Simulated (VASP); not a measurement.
Runs of VASP 6.6.1 on HCl. All rows change the cell; the cell of one of them follows. Symmetry: Cm, No. 8, monoclinic system. The conventional cell has a = 5.986 Å, b = 5.748 Å, c = 4.251 Å, α = 90.00°, β = 133.50°, γ = 90.00°. Around H (site symmetry m) lie 1 Cl at 1.28 Å. Cl (site symmetry m) is surrounded by 1 H at 1.28 Å. The cell comes from a database or a generator and needn't be the stable form of this composition.

```tsv
cell	gap on the mesh (eV)	pressure (GPa)	largest force (eV/Å)
strain -0.0300 x Voigt [0, 0, 0, 0, 1, 0], atoms carried along	4.82	-0.4	(a)
strain +0.0525 x Voigt [0, 0, 0, 0, 1, 0], atoms carried along	4.82	-0.4	0.36
strain -0.0600 x Voigt [0, 0, 0, 0, 1, 0], atoms carried along	4.82	-0.4	0.35
strain +0.0450 x Voigt [0, 0, 0, 0, 1, 0], atoms carried along	4.82	-0.4	0.36
```

Alike in all rows: task single point; level LDA; potentials or basis VASP PAW LDA potentials, release 64 (H, Cl); no spin polarisation; k mesh 8 × 8 × 8; cutoff (eV) 520; smearing gaussian 0.05 eV.

**Question.** Estimate the missing entries.

**Answer.** (a) 0.37.

A k mesh can miss the band edges.

Timing: 4 timed runs behind this (LDA single point; inputs of 2 atoms) took 42 to 51 s of wall time each, on one MPI rank of Intel Xeon Platinum 8488C (Sapphire Rapids). Launch command: `mpirun -np 1 vasp_std > vasp.out`. The hosts were shared with other jobs, which can slow a run.
